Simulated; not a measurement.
# AlPt (Pm-3m): further runs

Aim: see how the results for AlPt move with the level of theory and the settings. Levels: r2SCAN+rVV10, LDA. Tasks: density of states, band structure.

All numbers are computed with an electronic-structure code; they aren't measurements. Logs are shortened: lines on timing, memory, paths and dates and some standing lists are left out, and cuts for length are marked.

## (1) The structure

It takes space group Pm-3m (No. 221, cubic). The conventional cell has a = 3.092 Å, b = 3.092 Å, c = 3.092 Å, α = 90.00°, β = 90.00°, γ = 90.00°. Pt (site symmetry m-3m) is surrounded by 8 Al at 2.68 Å. Around Al (site symmetry m-3m) lie 8 Pt at 2.68 Å.

Measurements of this composition are mostly on another form, of space group No. 198.

## (2) Density of states, r2SCAN+rVV10

Contents of input.yaml:

```yaml
crystal:
  lattice:
    - [3.091546, 0.0, 0.0]
    - [0.0, 3.091546, 0.0]
    - [0.0, 0.0, 3.091546]
  atoms:
    - { symbol: Pt, position: [0.5, 0.5, 0.5] }
    - { symbol: Al, position: [0.0, 0.0, 0.0] }
hamiltonian:
  xc: r2scan
  pseudopotentials: { kind: paw }
  dispersion: rvv10
kpoints:
  mp_grid: { grid: [9, 9, 9] }
scf:
  occupations: { method: fermi_dirac, width: 0.05 }
  n_extra_bands: 6
output:
  forces: true
  stress: true
  eigenvalues: true
  dos: { projected: false, de: 0.05, nscf_kmesh: { grid: [14, 14, 14] } }
  write_density: true
  write_potential: true
  elf: true
  volumetric_format: npy
```

Potentials or basis: built-in PAW.

Launch:

```bash
dft run input.yaml --threads 2 --pin off --max-ram 5632MiB --backend cpu --events-out ev --progress --plain --runs-dir out
```

Output:

```text
Warning: RAYON_NUM_THREADS=2 ignored (pool sized by the plan → 2); use --threads N
scf.n_extra_bands = 6 over 11 filled bands (N_el = 21.0): the run solves 17 bands
Engine: dft, x86_64-unknown-linux-gnu
Pseudopotentials: kind: paw
Pseudopotential: Pt, paw, valence charge 18, recommended cutoff 500 eV (meta_gga), Pt.paw
Pseudopotential: Al, paw, valence charge 3, recommended cutoff 500 eV (meta_gga), Al.paw
Functional definition: r2SCAN+rVV10
  parameter k0 = 0.174
  parameter k1 = 0.065
  parameter a1 = 4.9479
  exchange = r2scan_x(k0 = k0, k1 = k1, a1 = a1)
  correlation = r2scan_c + rvv10(11.95, 0.0093)
Crystal: 2 atoms, lattice volume = 29.548 Å³
Basis set: ecut = 500 eV, 739 PW (Γ), exchange–correlation on 108×108×108 points (64 copies of the dense FFT grid, shifted against one another)
Bands: 17, of which v1, the nominal top of the filled ones, is band 11 counted from 1 (10 counted from 0)
Symmetry: 48 space group operations
Space group: Pm-3m (ITA 221), of the structure as read, at distance tolerance 3.1e-5 Å
k-points: 35 of 729
Non-local potential: Pt, projectors of the file, l = 0: 3, l = 1: 2, l = 2: 2, l = 3: 1
Non-local potential: Al, projectors of the file, l = 0: 2, l = 1: 2, l = 2: 1
PAW form: soft (Blöchl's): semilocal exchange-correlation on the pseudo side does not see the compensation charge
rVV10 density: all electrons in the spheres
PAW frozen core: Pt, regenerated for the run's functional (the file was generated under x = pbe(κ = 0.804, μ = 0.2195149727645171), c = pbe(β = 0.06672455060314922))
PAW frozen core: Al, regenerated for the run's functional (the file was generated under x = pbe(κ = 0.804, μ = 0.2195149727645171), c = pbe(β = 0.06672455060314922))
PAW one-centre angular grid: Pt, 590 points (default); XC on 160 Gauss nodes
PAW one-centre angular grid: Al, 302 points (default); XC on 160 Gauss nodes
Initial density: superposition of atomic densities (neutral atoms: chi_scale 0, normalization atom), corrected by the library's trained network
Initial wavefunctions: pseudopotential atomic-orbital guess
Functional: x = r2scan, c = r2scan + rvv10(b = 11.95, C = 0.0093); τ floored in thin density (d = 2e-4 eV/Å³)
SCF iter   1: F=—  HF=-13075.752115 eV  |F-HF|=—  |Δ(HF+E_count)|=         —  Δρ=1.15e-2  dr2=5.86e-2  dr2_τ=1.92e-2  ethr=1.77e-3  ⟨swp⟩=5.8  Hψ=3036  notcnv=0  defer=2
preconditioner: auto → none  [metal: Δε(μ)=0.091 eV  Ē_g=13.084 eV  σ=0.050 eV  W_gap=0.41  n_scr=6 (ndim 8)  ℏωp=24.6 eV  f_vac=0.000  D(μ)=0.74/eV (n_scr^D=6)  sad-step TF]
SCF iter   2: F=—  HF=-13075.759549 eV  |F-HF|=—  |Δ(HF+E_count)|=   7.43e-3  Δρ=4.47e-3  dr2=8.90e-3  dr2_τ=1.35e-3  ethr=2.79e-4  ⟨swp⟩=2.0  Hψ=1049  notcnv=0  defer=53
SCF iter   3: F=—  HF=-13075.757379 eV  |F-HF|=—  |Δ(HF+E_count)|=   2.17e-3  Δρ=1.12e-3  dr2=2.97e-4  dr2_τ=2.68e-5  ethr=4.24e-5  ⟨swp⟩=2.3  Hψ=868  notcnv=0  defer=53
SCF iter   4: F=—  HF=-13075.757412 eV  |F-HF|=—  |Δ(HF+E_count)|=   3.26e-5  Δρ=2.84e-4  dr2=1.87e-5  dr2_τ=1.68e-6  ethr=1.42e-6  ⟨swp⟩=2.2  Hψ=874  notcnv=0  defer=53
SCF iter   5: F=—  HF=-13075.757416 eV  |F-HF|=—  |Δ(HF+E_count)|=   3.74e-6  Δρ=2.71e-5  dr2=1.81e-7  dr2_τ=3.31e-8  ethr=8.92e-8  ⟨swp⟩=2.5  Hψ=814  notcnv=0  defer=53
SCF iter   6: F=-13075.757416 eV  HF=-13075.757416 eV  |F-HF|=1.40e-10  |Δ(HF+E_count)|=   7.45e-9  Δρ=2.34e-6  dr2=1.18e-9  dr2_τ=1.13e-10  ethr=4.76e-10  ⟨swp⟩=11.2  Hψ=3641  notcnv=0
SCF 1 converged in 6 iterations: F = -13075.757416 eV  dr2 = 1.18e-9
NSCF: frozen V_eff on 120 k-points
SCF converged after 6 iterations
Free energy (F): -13075.757416 eV
Harris-Foulkes:  -13075.757416 eV  (|F-HF|=1.40e-10)
Internal energy: -13075.750851 eV  (E = F + TS)
E sigma→0 (E₀):  -13075.754133 eV
Entropy (-TS):   -0.006565 eV (-3.283 meV/atom)
Fermi energy:    16.748001 eV
--- Per-component energies (eV) ---
  E_band       = -238.684074
  E_kinetic    = 664.287956
  E_local      = -2155.682228  (includes V_loc(G=0)·N_el)
  E_nonlocal   = 209.743639
  E_hartree    = 846.518165
  E_xc         = -285.299951
  E_vxc        = -372.439728  (∫ρ·V_xc dr)
  E_paw        = -9952.957880  (= ΣΔE_a)
  E_vpaw       = -301.410742  (= ΣTr[D̂ρ^β])
  E_aug_tail   = 0.000118  (compensation charges beyond the density's cutoff)
  E_vtau       = 23.781365  (kinetic-family band-sum trace: ∫τ·v_τ [+ j·A + Jᵃ·Aᵃ] dr)
  E_ewald      = -2402.069067
  E_core_change = -0.291602  (= ΣΔE_core)
  E_smearing   = -0.006565  (= −TS)
  E_closure    = -0.000000  (closes the sum)
  Σ components = -13075.757416   (vs F -13075.757416, Δ=0.00e0)
--- Forces (eV/Å), atoms counted from 1 ---
  atom   1  Pt     0.00000000    -0.00000000     0.00000000
  atom   2  Al    -0.00000000     0.00000000     0.00000000
  max |Σ_I F_I| component: 4.78e-29 eV/Å
--- Stress (GPa, compression-positive) ---
       -6.330852       0.000000       0.000000
       -0.000000      -6.330852      -0.000000
        0.000000      -0.000000      -6.330852
  P = ⅓ Tr σ = -6.3309 GPa (-63.309 kbar)
--- Band table (eV; the first three rows and the last of 35) ---
  k-point 0: bands = ["-84.1965", "-37.8110", "-37.8110", "-37.8110", "4.6507", "10.9250", "10.9250", "14.0194", "14.0194", "14.0194", "20.9530", "20.9530", "20.9530", "26.1933", "26.1933", "27.4117", "35.4288"]
  k-point 1: bands = ["-84.1962", "-37.8210", "-37.8102", "-37.8102", "4.8888", "10.9919", "11.0023", "13.7978", "13.7978", "14.0426", "19.6862", "21.3749", "21.3749", "25.7695", "26.7144", "28.6373", "34.2877"]
  k-point 2: bands = ["-84.1955", "-37.8462", "-37.8082", "-37.8082", "5.5797", "11.0943", "11.1685", "13.3093", "13.3093", "14.1019", "17.6837", "22.4616", "22.4616", "24.8063", "27.1052", "31.6465", "32.1509"]
  k-point 34: bands = ["-84.1892", "-37.8771", "-37.8770", "-37.8770", "9.9300", "10.1155", "10.1155", "15.0446", "15.0446", "17.2142", "18.2391", "18.8895", "18.8895", "22.4753", "23.3365", "23.3365", "24.3697"]
```

Run time: 2.6 s. Hardware: 2 threads of Intel Xeon 6975P-C (Granite Rapids), shared host; peak memory 0.48 GiB.

Results:

```
Free energy                          : -13075.7574 eV
Pressure                             : -6.3 GPa
Band gap on the k mesh               : none (metal or under the smearing width)
Density of states at the Fermi level : 0.66 states/eV per cell
```

States per cell in windows of 0.5 eV (zero at the Fermi level; states under -8 eV left out):
| from (eV) | total |
| --- | --- |
| -8.0 | 0.58 |
| -7.5 | 0.33 |
| -7.0 | 0.36 |
| -6.5 | 0.92 |
| -6.0 | 1.08 |
| -5.5 | 1.00 |
| -5.0 | 0.65 |
| -4.5 | 1.51 |
| -4.0 | 1.73 |
| -3.5 | 1.36 |
| -3.0 | 0.70 |
| -2.5 | 0.24 |
| -2.0 | 0.16 |
| -1.5 | 0.17 |
| -1.0 | 0.64 |
| -0.5 | 0.38 |
| 0.0 | 0.29 |
| 0.5 | 0.24 |
| 1.0 | 0.23 |
| 1.5 | 0.26 |
| 2.0 | 0.32 |
| 2.5 | 0.41 |
| 3.0 | 0.41 |
| 3.5 | 0.43 |
| 4.0 | 0.43 |
| 4.5 | 0.41 |
| 5.0 | 0.40 |
| 5.5 | 0.44 |
| 6.0 | 0.63 |
| 6.5 | 0.50 |
| 7.0 | 0.37 |
| 7.5 | 0.37 |

Caveat: pairwise dispersion overbinds metals, which lowers pressure and volume; the PAW data sets come from PBE, with cores solved anew for the run's functional, which leaves a small shift of forces and pressure. Spin-orbit coupling is left out, which matters for the levels of Pt.

## (3) Density of states, LDA

Edit input.yaml of step 2 so:

```diff
@@ -9,5 +9,4 @@
 hamiltonian:
-  xc: r2scan
+  xc: lda
   pseudopotentials: { kind: paw }
-  dispersion: rvv10
 kpoints:
@@ -15,3 +14,3 @@
 scf:
-  occupations: { method: fermi_dirac, width: 0.05 }
+  occupations: { method: gaussian, width: 0.05 }
   n_extra_bands: 6
```

Potentials or basis: built-in PAW.

Launch:

```bash
dft run input.yaml --threads 2 --pin off --max-ram 5632MiB --backend cpu --events-out ev --progress --plain --runs-dir out
```

Wall time 1 s (2 threads of Intel Xeon 6975P-C (Granite Rapids), shared host); peak memory 0.36 GiB.

It converged, with:

```yaml
Free_energy: -12759.7211 eV
Pressure: -9.8 GPa
Band_gap_on_the_k_mesh: none (metal or under the smearing width)
Density_of_states_at_the_Fermi_level: 0.72 states/eV per cell
```

Levels at points of the mesh, in eV from the Fermi level:
```csv
k point,band 6,band 7,band 8,band 9,band 10,band 11,band 12,band 13,band 14,band 15
"(0.00, 0.00, 0.00)",-5.49,-5.49,-2.54,-2.54,-2.54,3.91,3.91,3.91,9.14,9.14
```

States per cell in windows of 0.5 eV (zero at the Fermi level; states under -8 eV left out):
| from (eV) | total |
| --- | --- |
| -8.0 | 0.48 |
| -7.5 | 0.47 |
| -7.0 | 0.31 |
| -6.5 | 0.54 |
| -6.0 | 1.08 |
| -5.5 | 1.10 |
| -5.0 | 0.85 |
| -4.5 | 1.42 |
| -4.0 | 1.56 |
| -3.5 | 1.62 |
| -3.0 | 0.98 |
| -2.5 | 0.27 |
| -2.0 | 0.19 |
| -1.5 | 0.15 |
| -1.0 | 0.67 |
| -0.5 | 0.40 |
| 0.0 | 0.30 |
| 0.5 | 0.26 |
| 1.0 | 0.28 |
| 1.5 | 0.32 |
| 2.0 | 0.42 |
| 2.5 | 0.44 |
| 3.0 | 0.44 |
| 3.5 | 0.44 |
| 4.0 | 0.41 |
| 4.5 | 0.41 |
| 5.0 | 0.40 |
| 5.5 | 0.59 |
| 6.0 | 0.62 |
| 6.5 | 0.42 |
| 7.0 | 0.40 |
| 7.5 | 0.63 |

Caveat: the PAW data sets come from PBE, with cores solved anew for the run's functional, which leaves a small shift of forces and pressure.

## (4) Band structure, r2SCAN+rVV10 (atoms moved at random, drawn with an rms of 0.05 Å)

Contents of input.yaml:

```yaml
crystal:
  lattice:
    - [3.091546, 0.0, 0.0]
    - [0.0, 3.091546, 0.0]
    - [0.0, 0.0, 3.091546]
  atoms:
    - { symbol: Pt, position: [0.495726, 0.497792, 0.479537] }
    - { symbol: Al, position: [0.00538, 0.005546, 0.01573] }
hamiltonian:
  xc: r2scan
  pseudopotentials: { kind: paw }
  dispersion: rvv10
kpoints:
  mp_grid: { grid: [9, 9, 9] }
  band_path:
    path:
      - [[0.0, 0.0, 0.0], [0.0, 0.5, 0.0], [0.5, 0.5, 0.0], [0.0, 0.0, 0.0], [0.5, 0.5, 0.5], [0.0, 0.5, 0.0]]
      - [[0.5, 0.5, 0.0], [0.5, 0.5, 0.5]]
    npoints: 14
scf:
  occupations: { method: gaussian, width: 0.01 }
  n_extra_bands: 6
output:
  forces: true
  stress: true
  eigenvalues: true
  fatbands: true
```

Potentials or basis: built-in PAW.

Launch:

```bash
dft run input.yaml --threads 2 --pin off --max-ram 5632MiB --backend cpu --events-out ev --progress --plain --runs-dir out
```

Output:

```text
Warning: RAYON_NUM_THREADS=2 ignored (pool sized by the plan → 2); use --threads N
scf.n_extra_bands = 6 over 11 filled bands (N_el = 21.0): the run solves 17 bands
Engine: dft, x86_64-unknown-linux-gnu
Pseudopotentials: kind: paw
Pseudopotential: Pt, paw, valence charge 18, recommended cutoff 500 eV (meta_gga), Pt.paw
Pseudopotential: Al, paw, valence charge 3, recommended cutoff 500 eV (meta_gga), Al.paw
Functional definition: r2SCAN+rVV10
  parameter k0 = 0.174
  parameter k1 = 0.065
  parameter a1 = 4.9479
  exchange = r2scan_x(k0 = k0, k1 = k1, a1 = a1)
[... 36 lines left out ...]
  E_band       = -238.841307
  E_kinetic    = 664.490510
  E_local      = -2157.218450  (includes V_loc(G=0)·N_el)
  E_nonlocal   = 209.799343
  E_hartree    = 847.155897
  E_xc         = -285.361988
  E_vxc        = -372.526268  (∫ρ·V_xc dr)
  E_paw        = -9953.001513  (= ΣΔE_a)
  E_vpaw       = -301.474907  (= ΣTr[D̂ρ^β])
  E_aug_tail   = 0.000118  (compensation charges beyond the density's cutoff)
  E_vtau       = 23.787673  (kinetic-family band-sum trace: ∫τ·v_τ [+ j·A + Jᵃ·Aᵃ] dr)
  E_ewald      = -2401.299986
  E_core_change = -0.291602  (= ΣΔE_core)
  E_smearing   = -0.000132  (= −TS)
  E_closure    = 0.000000  (closes the sum)
  Σ components = -13075.727803   (vs F -13075.727803, Δ=0.00e0)
--- Forces (eV/Å), atoms counted from 1 ---
  atom   1  Pt     0.11768107     0.09468083     0.41635150
  atom   2  Al    -0.11770224    -0.09469783    -0.41642456
  max |Σ_I F_I| component: 7.31e-5 eV/Å
--- Stress (GPa, compression-positive) ---
       -5.053162       0.092625       0.416187
        0.092625      -5.014174       0.334543
        0.416187       0.334543      -6.344889
  P = ⅓ Tr σ = -5.4707 GPa (-54.707 kbar)
--- Band table (eV; the first three rows and the last of 365) ---
  k-point 0: bands = ["-84.2002", "-37.8184", "-37.8152", "-37.8150", "4.6515", "10.9061", "10.9102", "13.9903", "14.0093", "14.0127", "20.9640", "20.9649", "20.9862", "26.1980", "26.2258", "27.3659", "35.0811"]
  k-point 1: bands = ["-84.1999", "-37.8278", "-37.8148", "-37.8144", "4.8889", "10.9725", "10.9880", "13.7851", "13.7889", "14.0208", "19.7045", "21.3846", "21.3901", "25.8029", "26.7363", "28.5763", "34.1354"]
  k-point 2: bands = ["-84.1991", "-37.8530", "-37.8128", "-37.8124", "5.5775", "11.0827", "11.1477", "13.3000", "13.3027", "14.0793", "17.6966", "22.4656", "22.4696", "24.8417", "27.1199", "31.5678", "32.1090"]
  k-point 364: bands = ["-84.1971", "-37.8961", "-37.8203", "-37.8173", "8.3212", "9.7945", "11.7331", "12.2057", "13.0912", "13.8136", "15.9122", "23.0471", "23.7428", "25.3011", "25.7494", "29.0864", "30.1730"]
```

bands.tsv:

```text
# k_distance	band_0	band_1	band_2	band_3	band_4	band_5	band_6	band_7	band_8	band_9	band_10	band_11	band_12	band_13	band_14	band_15	band_16
# fermi_ev = 16.724066
# lock_threshold_ev = 1e-12
[... 96 lines left out ...]
7.465114	-100.916931	-54.609041	-54.608308	-54.600671	-6.890361	-6.550631	-6.549371	-2.126469	-1.377069	1.293414	1.309162	1.541113	1.624759	6.530048	6.746466	7.126627	7.141152
7.537699	-100.916781	-54.608896	-54.607828	-54.605178	-6.804657	-6.638758	-6.637559	-1.731188	-1.372320	1.337519	1.616999	1.624538	1.765402	5.974316	6.481614	6.750496	6.762158
7.610284	-100.916687	-54.609759	-54.607531	-54.607031	-6.749901	-6.691791	-6.690721	-1.463904	-1.369370	1.221732	1.827516	1.837837	1.894950	5.430812	6.447776	6.500016	6.518025
7.682869	-100.916655	-54.610456	-54.607431	-54.607253	-6.731297	-6.709253	-6.708478	-1.369067	-1.368369	1.181476	1.912868	1.914388	1.943753	5.228864	6.406064	6.411185	6.462089
```

Wall time 13 s (2 threads of Intel Xeon 6975P-C (Granite Rapids), shared host); peak memory 0.68 GiB.

What came out:

```
Free energy            : -13075.7278 eV
Pressure               : -5.5 GPa
Largest force          : 0.443 eV/Å
Band gap on the k mesh : none (metal or under the smearing width)
```

Forces in eV/Å, atoms in the order of the input:
```
Pt   0.118  0.095  0.416
Al  -0.118 -0.095 -0.416
```

Stress tensor (GPa, compression positive):
```
-5.05  0.09  0.42
 0.09 -5.01  0.33
 0.42  0.33 -6.34
```

Levels at the corners of the path, in eV from the Fermi level:
| point | band 8 | band 9 | band 10 | band 11 | band 12 | band 13 |
| --- | --- | --- | --- | --- | --- | --- |
| Γ | -2.73 | -2.71 | -2.71 | 4.24 | 4.24 | 4.26 |
| X | -4.22 | -4.19 | -2.52 | -0.92 | 6.45 | 9.11 |
| M | -3.91 | -3.16 | -3.15 | -1.45 | 1.09 | 3.81 |
| Γ | -2.73 | -2.71 | -2.71 | 4.24 | 4.24 | 4.26 |
| R | -1.37 | -1.37 | 1.18 | 1.91 | 1.91 | 1.94 |
| X | -4.22 | -4.19 | -2.52 | -0.92 | 6.45 | 9.11 |
| M | -3.91 | -3.16 | -3.15 | -1.45 | 1.09 | 3.81 |
| R | -1.37 | -1.37 | 1.18 | 1.91 | 1.91 | 1.94 |

Caveat: spin-orbit coupling is left out, which moves the levels of the heavy elements; pairwise dispersion overbinds metals, which lowers pressure and volume; the PAW data sets come from PBE, with cores solved anew for the run's functional, which leaves a small shift of forces and pressure.

## (5) The runs side by side

```csv
task,level,cell,cutoff (eV),smearing,points for each segment of the path,gap on the mesh (eV),pressure (GPa)
density of states,r2SCAN+rVV10,as given,500,fermi-dirac 0.05 eV,-,none,-6.3
density of states,LDA,as given,420,gaussian 0.05 eV,-,none,-9.8
band structure,r2SCAN+rVV10,"atoms moved at random, drawn with an rms of 0.05 Å",500,gaussian 0.01 eV,14,none,-5.5
```

Alike in all rows: potentials or basis built-in PAW; no spin polarisation; k mesh 9 × 9 × 9.

Caveats: the PAW data sets come from PBE, with cores solved anew for the run's functional, which leaves a small shift of forces and pressure; pairwise dispersion overbinds metals, which lowers pressure and volume (some runs); spin-orbit coupling is left out, which moves the levels of the heavy elements (some runs).

Total energies depend on the potentials used, so only differences within one code and one set of settings carry meaning.
